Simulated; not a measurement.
The elements of this relaxed crystal are hidden behind letters.

```
lattice vectors (Å)
   2.0267    1.1701    6.6453
  -2.0267    1.1701    6.6453
   0.0000   -2.3402    6.6453
fractional positions
X 0.4995 0.4995 0.4995
Z 0.9998 0.9998 0.9998
Q 0.8805 0.8805 0.8805
Q 0.3702 0.3702 0.3702
```

Theory: DFT PBE, scalar-relativistic, plane waves, PAW. Cutoff 420 eV, Γ-centred 12×12×12 mesh (4-atom cell), Gaussian smearing of 0.02 eV, no spin polarisation.

| Quantity | Value |
| --- | --- |
| Space group | R3m (No. 160) |
| Conventional cell | a = 4.053 Å, c = 19.936 Å |
| Volume per atom | 23.64 Å³ |
| Density | 4.33 g/cm³ |
| Formation energy | −0.302 eV/atom |
| Gap on the 12×12×12 mesh of the 4-atom cell | 0.53 eV |

Energies are uncorrected and count from the elements' standard states at the same level.

Q: X is a p-block element of period 5, Z is a p-block element of period 4 and Q is a p-block element of period 3. Which elements are they?

A: X = In, Z = Ga, Q = P, so the formula is InGaP2. Density times volume gives a mean mass of 4.33 × 23.64/1.6605 = 61.6 u per atom, and this set has 61.6 u. Around In lie 4 P at 2.53–2.58 Å; Ga has 4 P at 2.38–2.45 Å; P on its first site is surrounded by 1 Ga at 2.38 Å and 3 In at 2.53 Å; 1 more site not described. Other sets within the hints have nearly the same mass, so mass alone doesn't settle it; this one was computed.

Kohn–Sham gaps at this level usually fall short of measured ones. A structure relaxed within its symmetry needn't be a true minimum.

Wall times with 4 atoms in the input, where recorded: PBE single point, 4.9 s; PBE cell relaxation, 2.2 min. They ran on one thread of Intel Xeon Platinum 8488C (Sapphire Rapids). Launch command: `dft run input.yaml --threads 1 --pin off --max-ram 2560MiB --backend cpu --events-out ev --progress --plain --runs-dir out`. This isn't a like-for-like benchmark. The hosts were shared with other jobs. The program was a development build.
